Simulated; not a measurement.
## How the vibrations of Pt change with volume

Computed with an electronic-structure code, DFT PBEsol, scalar-relativistic, plane waves, PAW. Settings: 420 eV plane-wave cutoff, Γ-centred 18×18×10 mesh, Fermi-Dirac smearing of 0.15 eV. No spin polarisation. Phonons by linear response, acoustic sum rule imposed.

The cell, relaxed at this level:
```
Pt
1.0
     2.73872    0.00000    0.00000
    -1.36936    2.37180    0.00000
     0.00000    0.00000    4.67092
Pt
2
Direct
  0.66667 0.33333 0.75000
  0.33333 0.66667 0.25000
```

In a metal, frequencies depend on the k mesh and the smearing, soft modes most. Spin–orbit coupling is left out, which can shift energies with elements as heavy as these.

Cells at 0.98 and 1.02 times the equilibrium volume were relaxed in shape and atoms as far as symmetry leaves them free; γ = −d ln ν / d ln V, modes matched by rank.

Task: Give the optical frequencies at Γ (cm⁻¹) at the three volumes and the mode Grüneisen parameters.

Result:
| 0.98 V | V | 1.02 V | γ | degeneracy |
| --- | --- | --- | --- | --- |
| 41 | 37 | 33 | 5.81 | 2 |
| 191 | 180 | 170 | 3.02 | 1 |

Task: What pressures hold the two strained cells, and what bulk modulus follows?

Result: 5.91 GPa at 0.98 V and -5.21 GPa at 1.02 V, so B = −dP/d ln V ≈ 278 GPa.

This form isn't the element's structure at ambient conditions.

Cost: 6 runs of about 4.1 core-minutes in all, on Intel Xeon Platinum 8488C (Sapphire Rapids) (shared hosts).